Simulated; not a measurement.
Computed with DFT r2SCAN, scalar-relativistic, plane waves, PAW.

Structure of CuAgSe:

```yaml
crystal:
  lattice:
    - [4.12618, 0.00000, 0.00000]
    - [0.00000, 4.12722, 0.00000]
    - [0.00000, 0.00000, 6.18463]
  atoms:
    - { symbol: Cu, position: [0.00000, 0.50000, 0.99988] }
    - { symbol: Cu, position: [0.50000, 0.00000, 0.00012] }
    - { symbol: Ag, position: [0.50000, 0.50000, 0.30910] }
    - { symbol: Ag, position: [0.00000, 0.00000, 0.69090] }
    - { symbol: Se, position: [0.50000, 0.50000, 0.75170] }
    - { symbol: Se, position: [0.00000, 0.00000, 0.24830] }
```

Cutoff 500 eV; k points 10×10×6 on the computed 6-atom cell (Γ-centred); Gaussian smearing, width 0.10 eV; no spin polarisation.

Levels along Γ–X–S–Y–Γ–Z–U–R–T–Z | X–U | Y–T | S–R, in eV from the Fermi level, sorted by energy at each point. Points in fractions of the primitive reciprocal vectors: Γ (0.000 0.000 0.000), X (0.500 0.000 0.000), S (0.500 0.500 0.000), Y (0.000 0.500 0.000), Z (0.000 0.000 0.500), U (0.500 0.000 0.500), R (0.500 0.500 0.500), T (0.000 0.500 0.500).
```
point k (1/Å, with 2π) band 52  band 53  band 54  band 55  band 56  band 57  band 58
    Γ             0.000    -1.04    -1.02    -0.45    -0.45     1.08     3.61     5.82
    -             0.109    -1.16    -0.90    -0.43    -0.16     1.17     3.67     5.75
    -             0.217    -1.33    -0.75    -0.36     0.40     1.42     3.84     5.64
    -             0.326    -1.43    -0.79    -0.27     1.01     1.77     4.08     5.60
    -             0.435    -1.28    -0.94    -0.18     1.62     2.11     4.31     5.21
    -             0.544    -1.13    -0.95    -0.13     2.18     2.41     4.50     4.68
    -             0.653    -1.29    -0.62    -0.18     2.63     2.67     4.29     4.52
    X             0.761    -1.40    -0.35    -0.35     2.81     2.81     4.24     4.24
    -             0.870    -1.41    -0.56    -0.56     3.11     3.11     3.84     3.84
    -             0.979    -1.42    -0.99    -0.99     2.97     2.97     3.95     3.95
    -             1.088    -1.46    -1.38    -1.38     2.21     2.21     4.33     4.33
    -             1.196    -1.61    -1.53    -1.53     1.53     1.53     4.08     4.08
    -             1.305    -1.72    -1.62    -1.62     1.02     1.02     3.81     3.81
    -             1.414    -1.83    -1.68    -1.68     0.71     0.71     3.62     3.62
    S             1.523    -1.90    -1.69    -1.69     0.61     0.61     3.56     3.56
    -             1.631    -1.83    -1.68    -1.68     0.71     0.71     3.62     3.62
    -             1.740    -1.72    -1.62    -1.62     1.02     1.02     3.81     3.81
    -             1.849    -1.61    -1.53    -1.53     1.53     1.53     4.08     4.08
    -             1.958    -1.46    -1.38    -1.38     2.21     2.21     4.33     4.33
    -             2.066    -1.42    -0.99    -0.99     2.97     2.97     3.96     3.96
    -             2.175    -1.41    -0.56    -0.56     3.11     3.11     3.84     3.84
    Y             2.284    -1.40    -0.35    -0.35     2.81     2.81     4.23     4.23
    -             2.393    -1.29    -0.62    -0.18     2.63     2.67     4.29     4.52
    -             2.501    -1.13    -0.95    -0.13     2.18     2.41     4.50     4.68
    -             2.610    -1.28    -0.94    -0.18     1.62     2.11     4.30     5.21
    -             2.719    -1.43    -0.79    -0.27     1.01     1.77     4.08     5.60
    -             2.828    -1.33    -0.75    -0.36     0.40     1.42     3.84     5.64
    -             2.936    -1.16    -0.90    -0.43    -0.16     1.17     3.67     5.75
    Γ             3.045    -1.04    -1.02    -0.45    -0.45     1.08     3.61     5.82
    -             3.118    -1.26    -0.74    -0.46    -0.46     1.10     3.62     5.81
    -             3.190    -1.43    -0.47    -0.47    -0.39     1.16     3.62     5.79
    -             3.263    -1.55    -0.49    -0.49     0.00     1.25     3.63     5.78
    -             3.335    -1.66    -0.53    -0.52     0.40     1.39     3.64     5.72
    -             3.408    -1.61    -0.56    -0.56     0.76     1.54     3.65     5.35
    -             3.481    -1.53    -0.60    -0.60     1.01     1.68     3.66     4.95
    Z             3.553    -1.50    -0.62    -0.61     1.10     1.73     3.67     4.80
    -             3.662    -1.45    -0.60    -0.59     1.29     1.79     3.70     4.71
    -             3.771    -1.32    -0.55    -0.51     1.66     1.92     3.72     4.47
    -             3.879    -1.11    -0.48    -0.39     1.85     2.00     3.65     4.26
    -             3.988    -0.86    -0.42    -0.25     1.72     1.90     3.73     4.28
    -             4.097    -0.57    -0.38    -0.12     1.46     1.63     3.94     4.51
    -             4.206    -0.36    -0.31    -0.06     1.26     1.36     4.23     4.70
    U             4.314    -0.43    -0.12    -0.12     1.21     1.21     4.53     4.53
    -             4.423    -0.49    -0.37    -0.37     1.49     1.49     4.29     4.29
    -             4.532    -0.89    -0.60    -0.60     2.00     2.00     3.68     3.68
    -             4.641    -1.33    -0.86    -0.86     2.51     2.51     3.23     3.23
    -             4.750    -1.67    -1.19    -1.19     2.82     2.82     3.18     3.18
    -             4.858    -1.96    -1.46    -1.46     2.78     2.78     3.61     3.61
    -             4.967    -2.17    -1.58    -1.58     2.76     2.76     4.10     4.10
    R             5.076    -2.20    -1.61    -1.61     2.76     2.76     4.47     4.47
    -             5.184    -2.17    -1.58    -1.58     2.76     2.76     4.10     4.10
    -             5.293    -1.96    -1.46    -1.46     2.78     2.78     3.61     3.61
    -             5.402    -1.67    -1.19    -1.19     2.82     2.82     3.18     3.18
    -             5.511    -1.33    -0.86    -0.86     2.51     2.51     3.24     3.24
    -             5.620    -0.89    -0.60    -0.60     2.00     2.00     3.68     3.68
    -             5.728    -0.49    -0.37    -0.37     1.49     1.49     4.29     4.29
    T             5.837    -0.43    -0.12    -0.12     1.21     1.21     4.52     4.52
    -             5.946    -0.36    -0.31    -0.06     1.26     1.36     4.23     4.70
    -             6.054    -0.57    -0.37    -0.12     1.46     1.63     3.94     4.51
    -             6.163    -0.85    -0.42    -0.24     1.72     1.90     3.72     4.28
    -             6.272    -1.11    -0.48    -0.39     1.85     2.00     3.65     4.26
    -             6.381    -1.31    -0.55    -0.51     1.66     1.92     3.72     4.47
    -             6.489    -1.45    -0.60    -0.59     1.29     1.79     3.70     4.71
    Z             6.598    -1.50    -0.62    -0.61     1.10     1.73     3.67     4.80
    X             6.598    -1.40    -0.35    -0.35     2.81     2.81     4.24     4.24
    -             6.671    -1.38    -0.34    -0.34     2.74     2.74     4.19     4.19
    -             6.743    -1.29    -0.31    -0.31     2.55     2.55     4.13     4.13
    -             6.816    -1.16    -0.26    -0.26     2.26     2.26     4.14     4.14
    -             6.888    -0.96    -0.21    -0.21     1.93     1.93     4.22     4.22
    -             6.961    -0.73    -0.17    -0.17     1.59     1.59     4.34     4.34
    -             7.034    -0.52    -0.13    -0.13     1.32     1.32     4.47     4.47
    U             7.106    -0.43    -0.12    -0.12     1.21     1.21     4.53     4.53
    Y             7.106    -1.40    -0.35    -0.35     2.81     2.81     4.23     4.23
    -             7.179    -1.38    -0.34    -0.34     2.74     2.74     4.19     4.19
    -             7.251    -1.29    -0.31    -0.31     2.55     2.55     4.13     4.13
    -             7.324    -1.15    -0.26    -0.26     2.26     2.26     4.14     4.14
    -             7.396    -0.96    -0.21    -0.21     1.93     1.93     4.22     4.22
    -             7.469    -0.73    -0.17    -0.17     1.59     1.59     4.34     4.34
    -             7.542    -0.52    -0.13    -0.13     1.32     1.32     4.47     4.47
    T             7.614    -0.43    -0.12    -0.12     1.21     1.21     4.52     4.52
    S             7.614    -1.90    -1.69    -1.69     0.61     0.61     3.56     3.56
    -             7.687    -1.93    -1.68    -1.68     0.68     0.68     3.59     3.59
    -             7.759    -2.00    -1.66    -1.66     0.87     0.87     3.69     3.69
    -             7.832    -2.10    -1.64    -1.64     1.18     1.18     3.84     3.84
    -             7.904    -2.20    -1.62    -1.62     1.59     1.59     4.04     4.04
    -             7.977    -2.20    -1.62    -1.62     2.06     2.06     4.24     4.24
    -             8.050    -2.20    -1.61    -1.61     2.53     2.53     4.40     4.40
    R             8.122    -2.20    -1.61    -1.61     2.76     2.76     4.47     4.47
```

Cost: 1 run of about 5.9 core-minutes, on Intel Xeon Platinum 8488C (Sapphire Rapids) (shared hosts).